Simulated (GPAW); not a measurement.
The system is InPd.

```
In Pd
1.0
     3.27188    0.00000    0.00000
     0.00000    3.27188    0.00000
     0.00000    0.00000    3.27188
In Pd
1 1
Direct
  0.00000 0.00000 0.00000
  0.50000 0.50000 0.50000
```

The cell comes from a database or a generator and needn't be the stable form of this composition.

```yaml
Program: GPAW 26.7.0
Task: relaxation of cell and atoms
Functional: PBEsol
Dispersion: D4
Potentials_or_basis: PAW data sets generated in the run's folder for this functional
Cutoff: 600 eV
Basis: pw
k_mesh: 8 × 8 × 8
Occupations: fermi-dirac, width 0.05 eV
Spin: no spin polarisation
```

At the start: pressure -5.5 GPa; volume 17.51 Å³/atom.

Where does the relaxation end?

Over 4 steps the energy falls by 12.9 meV/atom and the volume is 16.80 Å³/atom (-4.1 %); space group Pm-3m (No. 221, to 0.05 Å).

The path:
```csv
step,energy change (eV),largest force (eV/Å),pressure (GPa),volume (Å³)
1,0.0000,0.0000,-5.55,35.03
2,-0.0134,0.0000,-3.97,34.57
3,-0.0256,0.0000,0.35,33.51
4,-0.0257,0.0000,-0.02,33.59
```

Final structure:
```
CELL_PARAMETERS angstrom
3.22654 0.00000 0.00000
0.00000 3.22654 0.00000
0.00000 0.00000 3.22654
ATOMIC_POSITIONS crystal
In 0.00000 0.00000 0.00000
Pd 0.50000 0.50000 0.50000
```

Caveat: the real-space grid changes only in steps as the cell moves; pairwise dispersion overbinds metals, which lowers pressure and volume.

Cost: the PBEsol+D4 cell relaxation behind this (2 atoms in its input) took 1.8 min (wall time) on one thread of Intel Xeon Platinum 8375C (Ice Lake). The host was shared with other jobs, which can slow a run.
